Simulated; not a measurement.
## A plane-wave run on RbLiS

The input, for the program (plane waves, PAW):

```yaml
crystal:
  lattice:
    - [4.406632, 0.0, 0.0]
    - [0.0, 4.406632, 0.0]
    - [0.0, 0.0, 7.226517]
  atoms:
    - { symbol: Li, position: [0.0, 0.0, 0.0] }
    - { symbol: Li, position: [0.5, 0.5, 0.0] }
    - { symbol: S, position: [0.0, 0.5, 0.1798] }
    - { symbol: S, position: [0.5, 0.0, 0.8202] }
    - { symbol: Rb, position: [0.0, 0.5, 0.6576] }
    - { symbol: Rb, position: [0.5, 0.0, 0.3424] }
  symmetry: { tolerance: 0.0003 }
kpoints:
  mp_grid: { grid: [6, 6, 4], shift: [0, 0, 0] }
  band_path:
    path:
      - [0.0, 0.0, 0.0]
      - [0.0, 0.5, 0.0]
      - [0.5, 0.5, 0.0]
      - [0.0, 0.0, 0.0]
      - [0.0, 0.0, 0.5]
      - [0.0, 0.5, 0.5]
      - [0.5, 0.5, 0.5]
      - [0.0, 0.0, 0.5]
      - [0.0, 0.5, 0.0]
      - [0.0, 0.5, 0.5]
      - [0.5, 0.5, 0.0]
    npoints: 6
magnetization:
  spin_polarized: false
scf:
  occupations: { method: fermi_dirac }
  lower_state_search: "off"
  max_iter: 200
hamiltonian:
  pseudopotentials: { kind: paw }
  xc: r2scan
basis:
  ecutwfc: 500
  fft_grid_basis: typed
output:
  forces: true
  stress: true
  eigenvalues: true
  bader: true
  populations: true
  elf: true
  write_potential: true
  volumetric_format: npy
  dos:
    e_range: [-12, 8]
    de: 0.05
    projected: { site_lists: { Li: [Li], Rb: [Rb], S: [S] } }
checkpoint:
  read: saved_state
```

The saved state is an earlier solution for the same cell, perhaps on another mesh. 

Output (shortened):

```
Pseudopotentials: kind: paw
Pseudopotential: Li, paw, valence charge 3, recommended cutoff 500 eV (meta_gga), Li.paw
Pseudopotential: S, paw, valence charge 6, recommended cutoff 500 eV (meta_gga), S.paw
Pseudopotential: Rb, paw, valence charge 9, recommended cutoff 500 eV (meta_gga), Rb.paw
Functional definition: r2SCAN
  exchange = r2scan_x(k0 = k0, k1 = k1, a1 = a1)
  correlation = r2scan_c
Crystal: 6 atoms, lattice volume = 140.327 Å³
Basis set: ecut = 500 eV, 3559 PW (Γ), exchange–correlation on 144×144×216 points (64 copies of the dense FFT grid, shifted against one another)
Bands: 24, of which v1, the nominal top of the filled ones, is band 18 counted from 1 (17 counted from 0)
Symmetry: 16 space group operations
Space group: P4/nmm (ITA 129), of the structure as read, at distance tolerance 1.6e-3 Å
k-points: 30 of 144
Initial density: read from a saved state, or passed on in memory by an earlier SCF of this step, an earlier step, the calling program or the single point that the run made first
Functional: x = r2scan, c = r2scan; τ floored in thin density (d = 2e-4 eV/Å³)
SCF iter   1: F=-8786.2296 eV  Δρ=6.29e-4  dr2=7.59e-5  dr2_τ=3.23e-4
SCF iter   2: F=-8786.2298 eV  Δρ=3.26e-4  dr2=1.83e-5  dr2_τ=4.79e-5
SCF iter   3: F=-8786.2298 eV  Δρ=4.11e-5  dr2=1.07e-6  dr2_τ=6.36e-7
SCF iter   4: F=-8786.2298 eV  Δρ=8.36e-6  dr2=9.05e-8  dr2_τ=1.60e-8
Free energy (F): -8786.2298 eV
Harris-Foulkes:  -8786.2298 eV  (|F-HF|=8.16e-8)
Internal energy: -8786.2298 eV  (E = F + TS)
E sigma→0 (E₀):  -8786.2298 eV
Fermi energy:    5.8298 eV
--- Per-component energies (eV) ---
  E_band       = -332.4028
  E_kinetic    = 647.2238
  E_local      = -1446.5079  (includes V_loc(G=0)·N_el)
  E_nonlocal   = 333.9595
  E_hartree    = 374.2447
  E_xc         = -457.5672
  E_vxc        = -525.6868  (∫ρ·V_xc dr)
  E_paw        = -6532.2371  (= ΣΔE_a)
  E_vpaw       = -117.0069  (= ΣTr[D̂ρ^β])
  E_aug_tail   = -0.0002  (compensation charges beyond the density's cutoff)
  E_vtau       = 27.1283  (kinetic-family band-sum trace: ∫τ·v_τ [+ j·A + Jᵃ·Aᵃ] dr)
  E_ewald      = -1704.8320
  E_core_change = -0.5134  (= ΣΔE_core)
  E_smearing   =  0.0000  (= −TS)
--- Forces (eV/Å), atoms counted from 1 ---
  atom   1  Li     0.0000     0.0000     0.0000
  atom   2  Li     0.0000     0.0000     0.0000
  atom   3  S      0.0000     0.0000    -0.1387
  atom   4  S      0.0000     0.0000     0.1387
  atom   5  Rb     0.0000     0.0000    -0.0067
  atom   6  Rb     0.0000     0.0000     0.0067
--- Stress (GPa, compression-positive) ---
        0.0955       0.0000       0.0000
        0.0000       0.0955       0.0000
        0.0000       0.0000       0.2214
  P = ⅓ Tr σ = 0.1375 GPa (1.375 kbar)
--- Löwdin populations: 6 sites ---
  site symbol       q [e]
     0     Li      2.3806
     1     Li      2.3806
     2      S      7.2269
     3      S      7.2269
     4     Rb      8.2292
     5     Rb      8.2292
  spilling = 0.0091 (of n_electrons = 36.0000)
```

Origin: a database entry at a rescaled volume.

The run behind this (6 atoms in its input) needed 86 s (wall time) on one thread (processor not recorded). The program was a development build.
